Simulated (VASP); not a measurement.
# Al (Fm-3m) in VASP: a series of runs, part 2 of 2

VASP 6.6.1.

## (3) Single point, LDA (grid = ENCUT=350 dk=0.6 cell=2x2x1 ISMEAR=1 SIGMA=0.1 LREAL=Auto EDIFF=1e-06)

Contents of INCAR:

```
ALGO = Fast
EDIFF = 1E-6
ENCUT = 350
GGA = CA
ISIF = 2
ISMEAR = 1
LASPH = T
LCHARG = F
LREAL = Auto
LWAVE = F
NBANDS = 14
NELM = 120
PREC = Accurate
SIGMA = 0.1
```

Contents of KPOINTS:

```
k-points
0
Gamma
  5 5 5
```

Contents of POSCAR:

```
Al
1.0
    0.0000000000      4.0496100000      4.0496100000
    4.0496100000      0.0000000000      4.0496100000
    2.0248050000      2.0248050000      0.0000000000
Al
4
Direct
    0.0000000000      0.0000000000      0.0000000000
    0.0000000000      0.5000000000      0.0000000000
    0.5000000000      0.0000000000      0.0000000000
    0.5000000000      0.5000000000      0.0000000000
```

Potentials or basis: VASP PAW LDA potentials, release 64 (Al).

Started as:

```
> cat potpaw_LDA.64/Al/POTCAR > POTCAR
> mpirun -np 1 vasp_std > vasp.out
```

OUTCAR:

```text
EDIFF = 1E-6
   ENCUT = 350
   GGA = CA
   ISIF = 2
   ISMEAR = 1
   LASPH = T
   LREAL = Auto
   NELM = 120
   PREC = Accurate

 Found     27 irreducible k-points:

 Following reciprocal coordinates:
            Coordinates               Weight
  0.000000  0.000000  0.000000      1.000000
  0.200000  0.000000  0.000000      4.000000
  0.400000  0.000000  0.000000      4.000000
  0.200000  0.200000  0.000000      2.000000
  0.400000  0.200000  0.000000      4.000000
[... 175 lines left out ...]
     13      15.3710      0.00000
     14      16.4479      0.00000

 [... further k-points ...]
[... 5 lines left out ...]
  --------------------------------------------------------------------------------------
  -------------------------------------------------------------------------------------
  Total       -1.7123596     -1.7123596     -0.6998244     -0.1419864      0.0000000     -0.0000000
  in kB      -41.3110229    -41.3110229    -16.8834063     -3.4254509      0.0000000     -0.0000000
  external PRESSURE =     -33.1684840 kB  Pullay stress =       0.0000000 kB

 VOLUME and BASIS-vectors are now :
 -----------------------------------------------------------------------------
  energy-cutoff  :      350.00
  volume of cell :       66.41
      direct lattice vectors                 reciprocal lattice vectors
     0.000000000  4.049610000  4.049610000    -0.123468680  0.123468680  0.123468680
     4.049610000  0.000000000  4.049610000     0.123468680 -0.123468680  0.123468680
     2.024805000  2.024805000  0.000000000     0.246937359  0.246937359 -0.246937359

 POSITION                                       TOTAL-FORCE (eV/Angst)
 -----------------------------------------------------------------------------------
      0.00000      0.00000      0.00000         0.000000     -0.000000     -0.000000
      2.02481      0.00000      2.02481        -0.000000     -0.000000      0.000000
      0.00000      2.02481      2.02481         0.000000     -0.000000      0.000000
      2.02481      2.02481      4.04961        -0.000000      0.000000      0.000000
 -----------------------------------------------------------------------------------
    total drift:                                0.000000      0.000000     -0.000000

  FREE ENERGIE OF THE ION-ELECTRON SYSTEM (eV)
  ---------------------------------------------------
  free  energy   TOTEN  =       -16.6205440296 eV

  energy  without entropy=      -16.6146531798  energy(sigma->0) =      -16.61858041
```

The run converged, but some of its settings lie outside the range that counts as converged, so its numbers aren't taken as properties of the crystal.

What came out:

```yaml
Free_energy: -16.6205 eV
Pressure: -3.3 GPa
Band_gap_on_the_k_mesh: none (metal or under the smearing width)
```

Caveat: the k mesh is coarse (spacing up to 0.54 Å⁻¹), so the values aren't converged; the result breaks the symmetry of the cell; the run breaks the cell's symmetry a little.

## (4) Single point, LDA (grid = ENCUT=250 dk=0.35 cell=2x2x1 ISMEAR=1 SIGMA=0.1 LREAL=Auto EDIFF=1e-06)

INCAR, as its differences from that of step 3:

```diff
@@ -2,3 +2,3 @@
 EDIFF = 1E-6
-ENCUT = 350
+ENCUT = 250
 GGA = CA
```

Contents of KPOINTS:

```
k-points
0
Gamma
  8 8 8
```

POSCAR is that of step 3.

Started as:

```
> cat potpaw_LDA.64/Al/POTCAR > POTCAR
> mpirun -np 1 vasp_std > vasp.out
```

These settings aren't checked as converged: the numbers below hold their error.

Results:

```yaml
Free_energy: -16.7126 eV
Band_gap_on_the_k_mesh: none (metal or under the smearing width)
```

Caveat: the cutoff is under 1.25 times the usual one of these potentials, so pressure, stress and relaxed cells hold a basis-set (Pulay) error; the result breaks the symmetry of the cell; the run breaks the cell's symmetry a little.

## (5) Single point, LDA (grid = ENCUT=350 dk=0.45 cell=2x2x1 ISMEAR=1 SIGMA=0.1 LREAL=Auto EDIFF=1e-06)

INCAR, as its differences from that of step 4:

```diff
@@ -2,3 +2,3 @@
 EDIFF = 1E-6
-ENCUT = 250
+ENCUT = 350
 GGA = CA
```

Contents of KPOINTS:

```
k-points
0
Gamma
  6 6 6
```

POSCAR is that of step 4.

Potentials or basis: VASP PAW LDA potentials, release 64 (Al).

Started as:

```
> cat potpaw_LDA.64/Al/POTCAR > POTCAR
> mpirun -np 1 vasp_std > vasp.out
```

OUTCAR:

```text
EDIFF = 1E-6
   ENCUT = 350
   GGA = CA
   ISIF = 2
   ISMEAR = 1
   LASPH = T
   LREAL = Auto
   NELM = 120
   PREC = Accurate

 Found     52 irreducible k-points:

 Following reciprocal coordinates:
            Coordinates               Weight
  0.000000  0.000000  0.000000      1.000000
  0.166667  0.000000  0.000000      4.000000
  0.333333  0.000000  0.000000      4.000000
  0.500000  0.000000  0.000000      2.000000
  0.166667  0.166667  0.000000      2.000000
[... 175 lines left out ...]
     13      15.7402      0.00000
     14      16.3845      0.00000

 [... further k-points ...]
[... 5 lines left out ...]
  --------------------------------------------------------------------------------------
  -------------------------------------------------------------------------------------
  Total       -1.7940791     -1.7940791     -1.0023268     -0.3897718      0.0000000     -0.0000000
  in kB      -43.2825236    -43.2825236    -24.1813385     -9.4033246      0.0000000     -0.0000000
  external PRESSURE =     -36.9154619 kB  Pullay stress =       0.0000000 kB

 VOLUME and BASIS-vectors are now :
 -----------------------------------------------------------------------------
  energy-cutoff  :      350.00
  volume of cell :       66.41
      direct lattice vectors                 reciprocal lattice vectors
     0.000000000  4.049610000  4.049610000    -0.123468680  0.123468680  0.123468680
     4.049610000  0.000000000  4.049610000     0.123468680 -0.123468680  0.123468680
     2.024805000  2.024805000  0.000000000     0.246937359  0.246937359 -0.246937359

 POSITION                                       TOTAL-FORCE (eV/Angst)
 -----------------------------------------------------------------------------------
      0.00000      0.00000      0.00000        -0.000000     -0.000000      0.000000
      2.02481      0.00000      2.02481        -0.000000     -0.000000      0.000000
      0.00000      2.02481      2.02481        -0.000000      0.000000      0.000000
      2.02481      2.02481      4.04961         0.000000      0.000000     -0.000000
 -----------------------------------------------------------------------------------
    total drift:                                0.000000      0.000000     -0.000000

  FREE ENERGIE OF THE ION-ELECTRON SYSTEM (eV)
  ---------------------------------------------------
  free  energy   TOTEN  =       -16.8024336181 eV

  energy  without entropy=      -16.8013106618  energy(sigma->0) =      -16.80205930
```

OSZICAR:

```text
N       E                     dE             d eps       ncg     rms          rms(c)
DAV:   1     0.728845123084E+00    0.72885E+00   -0.32762E+03  1456   0.473E+02
DAV:   2    -0.163500836621E+02   -0.17079E+02   -0.15761E+02  1942   0.756E+01
DAV:   3    -0.169138272940E+02   -0.56374E+00   -0.55686E+00  1872   0.106E+01
DAV:   4    -0.169165871369E+02   -0.27598E-02   -0.27596E-02  1708   0.102E+00
DAV:   5    -0.169166036010E+02   -0.16464E-04   -0.16465E-04  1892   0.770E-02    0.271E+00
RMM:   6    -0.168472784940E+02    0.69325E-01   -0.86857E-03  1459   0.455E-01    0.156E+00
RMM:   7    -0.168025496666E+02    0.44729E-01   -0.21741E-02  1513   0.710E-01    0.232E-01
RMM:   8    -0.168024195800E+02    0.13009E-03   -0.10434E-03  1543   0.197E-01    0.584E-02
RMM:   9    -0.168024332531E+02   -0.13673E-04   -0.13293E-04  1610   0.876E-02    0.212E-02
RMM:  10    -0.168024340803E+02   -0.82723E-06   -0.19754E-05  1637   0.268E-02    0.265E-02
RMM:  11    -0.168024336181E+02    0.46227E-06   -0.26247E-06  1530   0.119E-02
   1 F= -.16802434E+02 E0= -.16802059E+02  d E =-.112296E-02
```

stdout:

```text
POSCAR found type information on POSCAR Al
 POSCAR found :  1 types and       4 ions
 scaLAPACK will be used
 -----------------------------------------------------------------------------
|                                                                             |
|                                                                             |
|     You have a (more or less) 'small supercell' and for smaller cells       |
|     it is recommended to use the reciprocal-space projection scheme!        |
|     The real-space optimization is not efficient for small cells and it     |
|     is also less accurate ...                                               |
|     Therefore, set LREAL=.FALSE. in the INCAR file.                         |
|                                                                             |
 -----------------------------------------------------------------------------

 LDA part: xc-table for (Slater(with rela. corr.)+CA(PZ))
 , standard interpolation
 POSCAR, INCAR and KPOINTS ok, starting setup
 FFT: planning ... GRIDC
 FFT: planning ... GRID_SOFT
 FFT: planning ... GRID
 WAVECAR not read
 entering main loop
```

These settings aren't checked as converged: the numbers below hold their error.

What came out:

| Item | Value |
| --- | --- |
| Free energy | -16.8024 eV |
| Pressure | -3.7 GPa |
| Band gap on the k mesh | none (metal or under the smearing width) |

Caveat: the k mesh is coarse (spacing up to 0.45 Å⁻¹), so the values aren't converged; the result breaks the symmetry of the cell; the run breaks the cell's symmetry a little.

## (6) Single point, LDA (grid = ENCUT=300 dk=0.35 cell=2x2x1 ISMEAR=1 SIGMA=0.1 LREAL=Auto EDIFF=1e-06)

INCAR, as its differences from that of step 5:

```diff
@@ -2,3 +2,3 @@
 EDIFF = 1E-6
-ENCUT = 350
+ENCUT = 300
 GGA = CA
```

Contents of KPOINTS:

```
k-points
0
Gamma
  8 8 8
```

POSCAR is that of step 5.

Potentials or basis: VASP PAW LDA potentials, release 64 (Al).

Started as:

```
> cat potpaw_LDA.64/Al/POTCAR > POTCAR
> mpirun -np 1 vasp_std > vasp.out
```

OUTCAR:

```text
EDIFF = 1E-6
   ENCUT = 300
   GGA = CA
   ISIF = 2
   ISMEAR = 1
   LASPH = T
   LREAL = Auto
   NELM = 120
   PREC = Accurate

 Found    105 irreducible k-points:

 Following reciprocal coordinates:
            Coordinates               Weight
  0.000000  0.000000  0.000000      1.000000
  0.125000  0.000000  0.000000      4.000000
  0.250000  0.000000  0.000000      4.000000
  0.375000  0.000000  0.000000      4.000000
  0.500000  0.000000  0.000000      2.000000
[... 175 lines left out ...]
     13      16.8541      0.00000
     14      18.1686      0.00000

 [... further k-points ...]
[... 5 lines left out ...]
  --------------------------------------------------------------------------------------
  -------------------------------------------------------------------------------------
  Total       -1.5345192     -1.5345192     -1.7067362      0.5564343     -0.0000000      0.0000000
  in kB      -37.0205868    -37.0205868    -41.1753582     13.4240905     -0.0000000      0.0000000
  external PRESSURE =     -38.4055106 kB  Pullay stress =       0.0000000 kB

 VOLUME and BASIS-vectors are now :
 -----------------------------------------------------------------------------
  energy-cutoff  :      300.00
  volume of cell :       66.41
      direct lattice vectors                 reciprocal lattice vectors
     0.000000000  4.049610000  4.049610000    -0.123468680  0.123468680  0.123468680
     4.049610000  0.000000000  4.049610000     0.123468680 -0.123468680  0.123468680
     2.024805000  2.024805000  0.000000000     0.246937359  0.246937359 -0.246937359

 POSITION                                       TOTAL-FORCE (eV/Angst)
 -----------------------------------------------------------------------------------
      0.00000      0.00000      0.00000        -0.000000     -0.000000     -0.000000
      2.02481      0.00000      2.02481        -0.000000     -0.000000      0.000000
      0.00000      2.02481      2.02481        -0.000000      0.000000     -0.000000
      2.02481      2.02481      4.04961         0.000000      0.000000     -0.000000
 -----------------------------------------------------------------------------------
    total drift:                                0.000000      0.000000      0.000000

  FREE ENERGIE OF THE ION-ELECTRON SYSTEM (eV)
  ---------------------------------------------------
  free  energy   TOTEN  =       -16.7325303481 eV

  energy  without entropy=      -16.7340328739  energy(sigma->0) =      -16.73303119
```

These settings aren't checked as converged: the numbers below hold their error.

What came out:

| Property | Result |
| --- | --- |
| Free energy | -16.7325 eV |
| Pressure | -3.8 GPa |
| Band gap on the k mesh | none (metal or under the smearing width) |

Caveat: the result breaks the symmetry of the cell; the run breaks the cell's symmetry a little.
